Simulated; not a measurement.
# LuH2: a H atom hops into a vacancy

Aim: the barrier for H19 to jump 2.58 Å into the empty H site beside it, in a 2×2×2 supercell of LuH2 with one H atom removed. The band relaxes its own ends first.

All numbers below are computed with an electronic-structure code (DFT PBE, plane waves, PAW, scalar-relativistic, no spin polarisation).

## 1. Starting point

The cell holds 23 atoms (H15Lu8): a = 7.222 Å, b = 7.222 Å, c = 7.222 Å, α = 60.00°, β = 60.00°, γ = 60.00°.

The empty site lies at (3.86, 6.41, 6.36) Å, and H19 starts at (3.84, 3.84, 6.37) Å. All atoms were shaken by about 0.02 Å to break the symmetry.

Structure file:

```xyz
23
Lattice="0.0000 5.1065 5.1065 5.1065 0.0000 5.1065 5.1065 5.1065 0.0000" Properties=species:S:1:pos:R:3 pbc="T T T"
Lu   -0.0233   -0.0217   -0.0028
H     1.3070    1.2652    1.2782
H     3.8442    3.8332    3.8393
Lu    2.5454    2.5649    0.0110
H     3.8237    3.8648    1.2890
H     6.3825    6.3758    3.8004
Lu    2.5432    0.0181    2.5590
H     3.8533    1.2801    3.8403
H     6.3770    3.8536    6.3773
Lu    5.1011    2.5568    2.5396
H     6.3978    3.8247    3.8284
H     8.9334    6.3782    6.3944
Lu   -0.0117    2.5548    2.5769
H     1.2793    3.8239    3.8221
Lu    2.5717    5.0617    2.5699
H     3.8420    6.4066    3.8168
H     6.3784    8.9423    6.4012
Lu    2.5639    2.5154    5.1374
H     3.8439    3.8359    6.3654
H     6.3900    6.3585    8.9183
Lu    5.1111    5.1215    5.1056
H     6.3684    6.3775    6.4039
H     8.9440    8.9638    8.9307
```

## 2. The band

crystal.atoms is the first end and neb.final_atoms the second, which differs in H19 alone.

input.yaml reads:

```yaml
crystal:
  lattice:
    - [0.0, 5.106462, 5.106462]
    - [5.106462, 0.0, 5.106462]
    - [5.106462, 5.106462, 0.0]
  atoms:
    - { symbol: Lu, position: [-0.00011651, -0.00043191, -0.00413294] }
    - { symbol: H, position: [0.12106437, 0.12925464, 0.12670464] }
    - { symbol: H, position: [0.37484887, 0.37700617, 0.37581354] }
    - { symbol: Lu, position: [0.00298519, -0.00083575, 0.49930037] }
    - { symbol: H, position: [0.13023806, 0.12218982, 0.62660833] }
    - { symbol: H, position: [0.37145507, 0.37277678, 0.87711156] }
    - { symbol: Lu, position: [0.00332132, 0.49781003, 0.00022213] }
    - { symbol: H, position: [0.12406473, 0.62797282, 0.12661766] }
    - { symbol: H, position: [0.37735508, 0.87151945, 0.37729141] }
    - { symbol: Lu, position: [-0.00045556, 0.49779256, 0.50116395] }
    - { symbol: H, position: [0.12291211, 0.626804, 0.62607298] }
    - { symbol: H, position: [0.37590709, 0.87630064, 0.8731366] }
    - { symbol: Lu, position: [0.50362185, 0.00102258, -0.00331625] }
    - { symbol: H, position: [0.62339454, 0.12509338, 0.12543449] }
    - { symbol: Lu, position: [0.49543978, 0.00781857, 0.49579377] }
    - { symbol: H, position: [0.62483266, 0.12261592, 0.62976968] }
    - { symbol: H, position: [0.87782448, 0.37572744, 0.87334948] }
    - { symbol: Lu, position: [0.49828446, 0.50777916, -0.00569589] }
    - { symbol: H, position: [0.62248762, 0.62404928, 0.12869535] }
    - { symbol: H, position: [0.87015004, 0.87632233, 0.37503418] }
    - { symbol: Lu, position: [0.50092686, 0.49890442, 0.50201025] }
    - { symbol: H, position: [0.62792518, 0.62614366, 0.62098098] }
    - { symbol: H, position: [0.87639335, 0.87251438, 0.87899213] }
kpoints:
  mp_grid: { grid: [3, 3, 3] }
magnetization:
  spin_polarized: false
scf:
  occupations: { method: fermi_dirac, width: 0.1 }
hamiltonian:
  pseudopotentials: { kind: paw }
  xc: pbe
basis:
  ecutwfc: 420
neb:
  images: 5
  relax_end_points: true
  climbing: true
  f_tol: 0.1
  max_iterations: 40
  order_check: false
  final_atoms:
    - { symbol: Lu, position: [-0.00011651, -0.00043191, -0.00413294] }
    - { symbol: H, position: [0.12106437, 0.12925464, 0.12670464] }
    - { symbol: H, position: [0.37484887, 0.37700617, 0.37581354] }
    - { symbol: Lu, position: [0.00298519, -0.00083575, 0.49930037] }
    - { symbol: H, position: [0.13023806, 0.12218982, 0.62660833] }
    - { symbol: H, position: [0.37145507, 0.37277678, 0.87711156] }
    - { symbol: Lu, position: [0.00332132, 0.49781003, 0.00022213] }
    - { symbol: H, position: [0.12406473, 0.62797282, 0.12661766] }
    - { symbol: H, position: [0.37735508, 0.87151945, 0.37729141] }
    - { symbol: Lu, position: [-0.00045556, 0.49779256, 0.50116395] }
    - { symbol: H, position: [0.12291211, 0.626804, 0.62607298] }
    - { symbol: H, position: [0.37590709, 0.87630064, 0.8731366] }
    - { symbol: Lu, position: [0.50362185, 0.00102258, -0.00331625] }
    - { symbol: H, position: [0.62339454, 0.12509338, 0.12543449] }
    - { symbol: Lu, position: [0.49543978, 0.00781857, 0.49579377] }
    - { symbol: H, position: [0.62483266, 0.12261592, 0.62976968] }
    - { symbol: H, position: [0.87782448, 0.37572744, 0.87334948] }
    - { symbol: Lu, position: [0.49828446, 0.50777916, -0.00569589] }
    - { symbol: H, position: [0.87246562, 0.37217716, 0.38288582] }
    - { symbol: H, position: [0.87015004, 0.87632233, 0.37503418] }
    - { symbol: Lu, position: [0.50092686, 0.49890442, 0.50201025] }
    - { symbol: H, position: [0.62792518, 0.62614366, 0.62098098] }
    - { symbol: H, position: [0.87639335, 0.87251438, 0.87899213] }
```

Command:

```sh
$ dft run input.yaml --threads 4 --pin off --max-ram 8192MiB --backend cpu --events-out ev --progress --plain --runs-dir out
```

Before running it: what results should come out? Wanted: relaxation of the ends; barrier forwards; barrier backwards; second end relative to first; highest image.

**Answer**, as computed:

```
                    quantity                                                                   value
      relaxation of the ends  0.054 eV lower, moves up to 0.06 Å; 0.055 eV lower, moves up to 0.05 Å
            barrier forwards                                                                 0.92 eV
           barrier backwards                                                                 0.92 eV
second end relative to first                                                                0.000 eV
               highest image                                                   3 of 0 to 6, climbing
             band iterations                                                                       4
```

What this shows: The barrier from the first end is 0.92 eV, 36 times kT at 300 K, which at an assumed attempt frequency of 10^13 s⁻¹ means a rate near 10^-2 s⁻¹. Both ends agree in energy to 1 meV. The input switches the test of curvatures off, so the top was not shown to be a first-order saddle. The top still moved by 20 meV in the last iteration, which bounds the digits to trust. The cell of 23 atoms is small, so the barrier is not converged with size.

Timing: the run behind this (23 atoms in its input) took 4.1 min (wall time) on 4 threads of AMD EPYC 9R45 (Zen 5), with a peak memory of 2.7 GiB. The host was shared with other jobs. The program was a development build.
